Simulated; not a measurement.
Input, command and steps of a relaxation.

```yaml
crystal:
  lattice:
    - [5.6947963907, 0.0, 0.0]
    - [-2.8473981954, 4.9318383437, 0.0]
    - [0.0, 0.0, 6.4197287623]
  atoms:
    - { symbol: In, position: [0.0, 0.0, 0.0] }
    - { symbol: In, position: [0.0, 0.0, 0.5] }
    - { symbol: In, position: [0.3333333333, 0.6666666667, 0.75] }
    - { symbol: In, position: [0.6666666667, 0.3333333333, 0.25] }
    - { symbol: Bi, position: [0.3333333333, 0.6666666667, 0.25] }
    - { symbol: Bi, position: [0.6666666667, 0.3333333333, 0.75] }
basis:
  ecutwfc: 500
kpoints:
  mp_grid: { grid: [6, 6, 6] }
hamiltonian:
  xc: r2scan
scf:
  occupations: { method: gaussian, width: 0.1 }
output:
  forces: true
  stress: true
  eigenvalues: true
relax:
  adjacent_minimum: "off"
  f_tol: 0.008
  max_steps: 50
  cell: { stress_tol: 0.08, p_target: -3.0 }
```

```bash
dft run input.yaml --threads 1 --pin off --max-ram 2560MiB --backend cpu --events-out ev --progress --plain --runs-dir out
```

Computed with DFT r2SCAN, scalar-relativistic, plane waves, PAW.

Of 5 frames 5 are shown, positions in Å and forces in eV/Å; the SCF threshold varies from step to step. Steps run on the plane waves of an earlier cell, with a Pulay correction in the pressure. The basis is chosen afresh for the last frame, the zero of the energies, and at times for earlier ones too; energy and pressure can step there, also at an unchanged geometry. Where two frames share a geometry here, they differ by under 2 meV/atom and 0.3 GPa. The relaxation lowers the enthalpy F + PV at the target pressure, so the free energy itself can rise.

```xyz
6
Lattice="5.6948 0.0000 0.0000 -2.8474 4.9318 0.0000 0.0000 0.0000 6.4197" Properties=species:S:1:pos:R:3:forces:R:3 pbc="T T T" step=1 free_energy_over_end_meV_per_atom=-27.08 pressure_GPa=-1.08
In    0.0000    0.0000    0.0000    0.0000    0.0000    0.0000
In    0.0000    0.0000    3.2099    0.0000    0.0000    0.0000
In    0.0000    3.2879    4.8148    0.0000    0.0000    0.0000
In    2.8474    1.6439    1.6049    0.0000    0.0000    0.0000
Bi    0.0000    3.2879    1.6049    0.0000    0.0000    0.0000
Bi    2.8474    1.6439    4.8148    0.0000    0.0000    0.0000
6
Lattice="5.8028 0.0000 0.0000 -2.9014 5.0253 0.0000 0.0000 0.0000 6.5176" Properties=species:S:1:pos:R:3:forces:R:3 pbc="T T T" step=2 free_energy_over_end_meV_per_atom=-7.49 pressure_GPa=-2.69
In    0.0000    0.0000    0.0000    0.0000    0.0000    0.0000
In    0.0000    0.0000    3.2588    0.0000    0.0000    0.0000
In    0.0000    3.3502    4.8882    0.0000    0.0000    0.0000
In    2.9014    1.6751    1.6294    0.0000    0.0000    0.0000
Bi    0.0000    3.3502    1.6294    0.0000    0.0000    0.0000
Bi    2.9014    1.6751    4.8882    0.0000    0.0000    0.0000
6
Lattice="5.8440 0.0000 0.0000 -2.9220 5.0610 0.0000 0.0000 0.0000 6.5046" Properties=species:S:1:pos:R:3:forces:R:3 pbc="T T T" step=3 free_energy_over_end_meV_per_atom=-1.07 pressure_GPa=-2.97
In    0.0000    0.0000    0.0000    0.0000    0.0000    0.0000
In    0.0000    0.0000    3.2523    0.0000    0.0000    0.0000
In    0.0000    3.3740    4.8784    0.0000    0.0000    0.0000
In    2.9220    1.6870    1.6261    0.0000    0.0000    0.0000
Bi    0.0000    3.3740    1.6261    0.0000    0.0000    0.0000
Bi    2.9220    1.6870    4.8784    0.0000    0.0000    0.0000
6
Lattice="5.8658 0.0000 0.0000 -2.9329 5.0800 0.0000 0.0000 0.0000 6.4732" Properties=species:S:1:pos:R:3:forces:R:3 pbc="T T T" step=4 free_energy_over_end_meV_per_atom=0.37 pressure_GPa=-3.00
In    0.0000    0.0000    0.0000    0.0000    0.0000    0.0000
In    0.0000    0.0000    3.2366    0.0000    0.0000    0.0000
In    0.0000    3.3866    4.8549    0.0000    0.0000    0.0000
In    2.9329    1.6933    1.6183    0.0000    0.0000    0.0000
Bi    0.0000    3.3866    1.6183    0.0000    0.0000    0.0000
Bi    2.9329    1.6933    4.8549    0.0000    0.0000    0.0000
6
Lattice="5.8658 0.0000 0.0000 -2.9329 5.0800 0.0000 0.0000 0.0000 6.4732" Properties=species:S:1:pos:R:3:forces:R:3 pbc="T T T" step=5 free_energy_over_end_meV_per_atom=0.00 pressure_GPa=-2.98
In    0.0000    0.0000    0.0000    0.0000    0.0000    0.0000
In    0.0000    0.0000    3.2366    0.0000    0.0000    0.0000
In    0.0000    3.3866    4.8549    0.0000    0.0000    0.0000
In    2.9329    1.6933    1.6183    0.0000    0.0000    0.0000
Bi    0.0000    3.3866    1.6183    0.0000    0.0000    0.0000
Bi    2.9329    1.6933    4.8549    0.0000    0.0000    0.0000
```

Time: 2.1 min on 1 thread of Intel(R) Xeon(R) Platinum 8259CL CPU @ 2.50GHz (Skylake/Cascade Lake), on a shared host, peak memory 1.1 GiB.

Spin–orbit coupling is left out, which can shift energies with elements as heavy as these.